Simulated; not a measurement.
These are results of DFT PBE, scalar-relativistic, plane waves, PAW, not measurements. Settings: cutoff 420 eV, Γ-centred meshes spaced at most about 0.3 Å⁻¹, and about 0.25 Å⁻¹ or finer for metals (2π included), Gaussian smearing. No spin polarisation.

Each guess is relaxed in cell and atoms at zero pressure, on a coarse mesh first where it starts far from rest and then on a converged one. The steps can't lower the symmetry of the start, but it can rise. Energies are static (0 K, no zero-point motion).

Two unrelaxed guesses for Bi2Se3:

A.

```cif
data_structure
_symmetry_space_group_name_H-M 'P-6m2'
_symmetry_Int_Tables_number 187
_cell_length_a 5.3532
_cell_length_b 5.3532
_cell_length_c 6.3471
_cell_angle_alpha 90.000
_cell_angle_beta 90.000
_cell_angle_gamma 120.000
_cell_volume 157.52
loop_
_atom_site_label
_atom_site_type_symbol
_atom_site_symmetry_multiplicity
_atom_site_Wyckoff_symbol
_atom_site_fract_x
_atom_site_fract_y
_atom_site_fract_z
_atom_site_occupancy
Bi1 Bi 2 g 0.00000 0.00000 0.28884 1
Se1 Se 1 c 0.33333 0.66667 0.00000 1
Se2 Se 2 i 0.66667 0.33333 0.31949 1
```

B.

```cif
data_structure
_symmetry_space_group_name_H-M 'P4/mmm'
_symmetry_Int_Tables_number 123
_cell_length_a 4.0887
_cell_length_b 4.0887
_cell_length_c 8.3777
_cell_angle_alpha 90.000
_cell_angle_beta 90.000
_cell_angle_gamma 90.000
_cell_volume 140.05
loop_
_atom_site_label
_atom_site_type_symbol
_atom_site_symmetry_multiplicity
_atom_site_Wyckoff_symbol
_atom_site_fract_x
_atom_site_fract_y
_atom_site_fract_z
_atom_site_occupancy
Bi1 Bi 1 a 0.00000 0.00000 0.00000 1
Bi2 Bi 1 d 0.50000 0.50000 0.50000 1
Se1 Se 1 b 0.00000 0.00000 0.50000 1
Se2 Se 2 g 0.00000 0.00000 0.76236 1
```

Question: Which guess leads to the lower structure, and by how much?

Answer: A ends lower, by 0.79 eV/atom. A: P-6m2 at 31.5 Å³/atom → P-6m2 at 34.3 Å³/atom; B: P4/mmm at 28.0 Å³/atom → P4/mmm at 37.3 Å³/atom. Counting Se atoms around Bi (those within 1.25 times the shortest such distance or 1.15 times the sum of covalent radii, 1.27 where that leaves under three; a slash parts the counts of unlike sites), the end of A has Bi 6 and the end of B has Bi 2/4. End of A. Conventional cell: a = 4.174 Å, c = 11.379 Å. Bi is surrounded by 3 Se at 2.87 Å and 3 Se at 3.13 Å; around Se on a site of symmetry -6m2 lie 6 Bi at 3.13 Å; around Se on a site of symmetry 3m lie 3 Bi at 2.87 Å. End of B. Conventional cell: a = 4.158 Å, c = 10.776 Å. Bi on its first site has 2 Se at 2.61 Å; around Bi on its second site lie 4 Se at 2.94 Å; around Se on a site of symmetry 4/mmm lie 2 Se at 2.78 Å and 4 Bi at 2.94 Å; 1 more site not described.

Ends held by symmetry can be saddle points. Neither end is the lowest form computed: that has the tetradymite type, space group R-3m (No. 166), is reached from a cell as deposited in COD and lies 16 meV/atom below the better end. No dispersion correction is applied, so the spacing and binding between layers, chains or molecules are poorly described (P-6m2), and this can change margins and order among such cells. These runs have no spin–orbit coupling, which can matter for Bi. Some candidate types were left out of the draw beforehand, so a known form may be missing.
